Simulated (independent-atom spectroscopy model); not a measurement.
## Data sheet for Ba₂LaAg₅S₆ from an independent-atom model

Density 5.788 g/cm³ (from a cell in the Crystallography Open Database); formula mass 1150 g/mol; mass fractions Ba 24.0 %, La 12.1 %, Ag 47.1 %, S 16.8 %.

**Photon attenuation.** Mixture-rule values, computed from tabulated elemental coefficients (Elam et al. 2002): photoabsorption, coherent and incoherent scattering.

```tsv
hν (keV)	μ/ρ (cm²/g)	half-value layer (mm)	photo (%)	coherent (%)	incoherent (%)
3.87	950.9	0.00126	99.5	0.5	0.0
5	495.6	0.00242	99.1	0.8	0.0
9.27	162.7	0.00736	98.4	1.6	0.0
12.7	69.97	0.0171	97.2	2.7	0.1
15	44.82	0.0267	96.3	3.5	0.2
30	21.28	0.0563	96.6	2.9	0.5
122.1	0.9265	1.29	81.0	6.7	12.3
150	0.5685	2.11	73.2	7.5	19.3
300	0.1609	7.44	36.3	7.3	56.4
356	0.1307	9.16	28.1	6.5	65.4
```

**X-ray optical constants.** With n = 1 − δ + iβ, δ and β are computed by summing Henke factors over the formula unit; they are rough near edges. The attenuation length counts photoabsorption alone, and no critical angle is given where β exceeds 0.3 δ.

```csv
hν (eV),δ,β,attenuation length (μm),critical angle (°)
227,7.342e-03,3.768e-03,0.115,–
392.4,2.223e-03,1.547e-03,0.162,–
633,1.490e-03,9.412e-04,0.166,–
1740,3.059e-04,7.342e-05,0.772,1.42
2984.3,1.029e-04,1.565e-05,2.11,0.822
5414.7,3.304e-05,5.242e-06,3.48,0.466
8820,1.351e-05,1.213e-06,9.22,0.298
9251.7,1.229e-05,1.017e-06,10.5,0.284
11900,7.420e-06,3.981e-07,20.8,0.221
17479.3,3.405e-06,9.355e-08,60.3,0.150
```

The total electron density is 1.52 per Å³.

**Photoelectron survey.** Peak areas are calculated for a homogeneous solid (computed cross sections, dipole angular factors, TPP-2M paths, tabulated binding energies of the elements, no chemical shifts). The TPP-2M gap parameter is set to 0, which shortens the paths if the solid is an insulator. At this photon energy non-dipole terms are ignored and TPP-2M is extrapolated. Listed are full shells bound by more than 14 eV, with kinetic energy above 150 eV and area above 1 % of the strongest (a doublet is listed only if both partners pass the cuts on binding and kinetic energy, and then whole if its stronger partner passes 1 %); Auger lines and the 2s levels of N, O and F are left out, and shallow levels are bands in real solids.

Conditions: photon energy 2984.3 eV, 90° between source and analyser.

| binding energy (eV) | assignment | relative intensity |
| --- | --- | --- |
| 14.8 | Ba 5p3/2 | 2.4 |
| 16.8 | La 5p3/2 | 1.4 |
| 17.0 | Ba 5p1/2 | 1.3 |
| 19.3 | La 5p1/2 | 0.76 |
| 30.3 | Ba 5s | 1.5 |
| 58.3 | Ag 4p3/2 | 18.8 |
| 63.7 | Ag 4p1/2 | 10.1 |
| 89.9 | Ba 4d5/2 | 11.5 |
| 92.6 | Ba 4d3/2 | 8.2 |
| 97.0 | Ag 4s | 11.5 |
| 102.5 | La 4d5/2 | 6.5 |
| 105.3 | La 4d3/2 | 4.6 |
| 162.5 | S 2p3/2 | 6.8 |
| 163.6 | S 2p1/2 | 3.5 |
| 178.6 | Ba 4p3/2 | 16.3 |
| 192.0 | Ba 4p1/2 | 8.5 |
| 196.0 | La 4p3/2 | 8.7 |
| 205.8 | La 4p1/2 | 4.5 |
| 230.9 | S 2s | 21.2 |
| 253.5 | Ba 4s | 8.0 |
| 274.7 | La 4s | 4.2 |
| 368.3 | Ag 3d5/2 | 59.0 |
| 374.0 | Ag 3d3/2 | 41.6 |
| 573.0 | Ag 3p3/2 | 100.0 |
| 603.8 | Ag 3p1/2 | 52.1 |
| 719.0 | Ag 3s | 47.5 |
| 780.5 | Ba 3d5/2 | 58.5 |
| 795.7 | Ba 3d3/2 | 41.4 |
| 836.0 | La 3d5/2 | 31.6 |
| 853.0 | La 3d3/2 | 22.4 |
| 1063.0 | Ba 3p3/2 | 58.2 |
| 1128.0 | La 3p3/2 | 29.8 |
| 1137.0 | Ba 3p1/2 | 28.9 |
| 1209.0 | La 3p1/2 | 14.7 |
| 1293.0 | Ba 3s | 22.1 |
| 1362.0 | La 3s | 11.0 |
| 2472.0 | S 1s | 99.0 |
